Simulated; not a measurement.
# PbO2: the effect of functional

Crystal: PbO2.

```
Pb O
1.0
     4.99496    0.00000    0.00000
     0.00000    4.99496    0.00000
     0.00000    0.00000    3.40900
Pb O
2 4
Direct
  0.50000 0.50000 0.50000
  0.00000 0.00000 0.00000
  0.69257 0.69257 0.00000
  0.80743 0.19257 0.50000
  0.19257 0.80743 0.50000
  0.30743 0.30743 0.00000
```

The cell is a database's computed one.

Alike in all runs:

* Program: an electronic-structure code
* Task: band structure
* Potentials or basis: all-electron LAPW, scalar-relativistic
* Cutoff: 343 eV
* Basis error allowed: 0.002 eV/atom
* k mesh: 6 × 6 × 8
* Occupations: fermi-dirac, width 0.05 eV
* Spin: no spin polarisation

One run gave: pressure -0.8 GPa. Which functional did it use?
A. PBE
B. PBEsol
C. r2SCAN
D. LDA

C.

| functional | pressure (GPa) |
| --- | --- |
| PBEsol | 0.3 |
| LDA | -3.9 |
| r2SCAN | -0.8 |
| PBE | 5.7 |

Not every run made on this cell is shown here.

Time and hardware: 4 timed runs behind this (inputs of 6 atoms) needed 31 to 36 s of wall time each, on 4 threads of Intel Xeon Platinum 8259CL (Skylake/Cascade Lake). The hosts were shared, and the program was a development build.
